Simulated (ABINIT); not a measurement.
A calculation with ABINIT 10.8.3 (patched build) of TlSe (ASE script, structure from a P1 CIF):

The input run.py:

```python
import json, os
import numpy as np
from ase.units import GPa
from ase.calculators.abinit import Abinit, AbinitProfile
from ase.io import read

atoms = read('TlSe.cif')

profile = AbinitProfile(command='abinit', pp_paths=[os.path.abspath('pseudos')])
params = dict(
    pps='pawxml', xc='PBE',
    ecut=598.6505,
    pawecutdg=1197.301,
    pawxcdev=0,
    kptopt=1,
    ngkpt=[7, 7, 7],
    nshiftk=1,
    shiftk=[0.0, 0.0, 0.0],
    ixc=11,
    nband=14,
    occopt=3,
    tsmear=0.05,
    nstep=100,
    tolvrs=1e-09,
    prtwf=0,
    prtden=0,
)

atoms.calc = Abinit(profile=profile, directory='run', **params)
energy = atoms.get_potential_energy()
forces = atoms.get_forces()
stress = atoms.get_stress()
print(f'energy {energy:.6f} eV')
print('forces (eV/A)')
print(np.round(forces, 5))
print('stress (GPa, Voigt, tension positive)', np.round(stress / GPa, 4))
json.dump(dict(energy=energy, forces=forces.tolist(), stress=stress.tolist(), cell=atoms.cell.tolist(), frac=atoms.get_scaled_positions(wrap=False).tolist()), open('results.json', 'w'))
```

Contents of TlSe.cif:

```cif
data_TlSe
_cell_length_a 3.75265400
_cell_length_b 3.75265400
_cell_length_c 3.75265400
_cell_angle_alpha 90.00000000
_cell_angle_beta 90.00000000
_cell_angle_gamma 90.00000000
_space_group_name_H-M_alt 'P1'
_space_group_name_Hall 'P 1'
_space_group_IT_number 1
loop_
_space_group_symop_operation_xyz
'x,y,z'
loop_
_atom_site_label
_atom_site_type_symbol
_atom_site_symmetry_multiplicity
_atom_site_Wyckoff_symbol
_atom_site_fract_x
_atom_site_fract_y
_atom_site_fract_z
_atom_site_occupancy
Tl1 Tl 1 a 0.5000000000 0.5000000000 0.5000000000 1
Se1 Se 1 a 0.0000000000 0.0000000000 0.0000000000 1
```

Potentials or basis: JTH PAW PBE v2.0.

The run is started by

```console
$ python run.py
```

The cell comes from a database or a generator and needn't be the stable form of this composition.

Problem. Write the same calculation in another form: native input, structure from a POSCAR.

Solution. As run:

Contents of run.abi:

```
# Pseudopotentials
pp_dirpath "./"
pseudos "Tl.GGA_PBE-JTH.xml, Se.GGA_PBE-JTH.xml"

# Structure
structure "poscar:POSCAR"
natom 2

# Plane-wave basis
ecut 22.0
pawecutdg 44.0
pawxcdev 0

# k points
kptopt 1
ngkpt 7 7 7
nshiftk 1
shiftk 0.0 0.0 0.0

# Exchange and correlation
ixc 11

# Bands and occupations
nband 14
occopt 3
tsmear 0.00183747

# SCF cycle
nstep 100
tolvrs 1.0e-9

# Output
iomode 3
prtwf 0
prtden 0
prteig 0
prtebands 0
enunit 2
```

File POSCAR:

```
TlSe
1.0
    3.7526540000      0.0000000000      0.0000000000
    0.0000000000      3.7526540000      0.0000000000
    0.0000000000      0.0000000000      3.7526540000
Tl Se
1 1
Direct
    0.5000000000      0.5000000000      0.5000000000  Tl
    0.0000000000      0.0000000000      0.0000000000  Se
```

Potentials or basis: JTH PAW PBE v2.0.

Launch:

```console
$ abinit run.abi > log 2>&1
```

Both were run:

|  | ASE script, structure from a P1 CIF | native input, structure from a POSCAR |
| --- | --- | --- |
| Pressure | 0.0 GPa | 0.0 GPa |
| Band gap on the k mesh | none (metal or under the smearing width) | none (metal or under the smearing width) |
| Valence electrons inside the program's atomic spheres | Tl 10.67; Se 3.81 | Tl 10.67; Se 3.81 |

Keys that steer only the numerical path or the files written may differ.

Of two timed runs behind this (PBE single point; inputs of 2 atoms), the shorter took 21 s of wall time and the longer 22 s, on one thread of Arm Neoverse V1. The hosts were shared with other jobs.
